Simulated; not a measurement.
YSi2: single point with PBE

YSi2:

```
Y Si
1.0
     3.85000    0.00000    0.00000
    -1.92500    3.33420    0.00000
     0.00000    0.00000    4.14000
Y Si
1 2
Direct
  0.00000 0.00000 0.00000
  0.66667 0.33333 0.50000
  0.33333 0.66667 0.50000
```

```json
{
  "Program": "unnamed code",
  "Task": "single point",
  "Functional": "PBE",
  "Potentials or basis": "all-electron LAPW, scalar-relativistic",
  "Cutoff": "260 eV (chosen from the basis error)",
  "Basis error allowed": "0.001 eV/atom",
  "k mesh": "8 × 8 × 7",
  "Occupations": "fermi-dirac, width 0.05 eV",
  "Spin": "no spin polarisation"
}
```

```
Pressure               : 10.6 GPa
Band gap on the k mesh : none (metal or under the smearing width)
```

Stress tensor (GPa, compression positive):
```
15.77  0.00  0.00
 0.00 15.77  0.00
 0.00  0.00  0.40
```

Levels at points of the mesh, in eV from the Fermi level:
```
            k point  band 23  band 24  band 25  band 26  band 27  band 28  band 29  band 30
 (0.00, 0.00, 0.00)    -3.43    -3.43    -3.21    -2.02    -0.04     1.12     1.12     2.50
(0.00, -0.50, 0.00)    -9.24    -4.21    -3.36    -2.72     0.29     1.22     2.16     2.76
```

Run time: 8.2 s on 2 threads of Arm Neoverse V1, with other jobs on the host, peak memory 0.35 GiB.
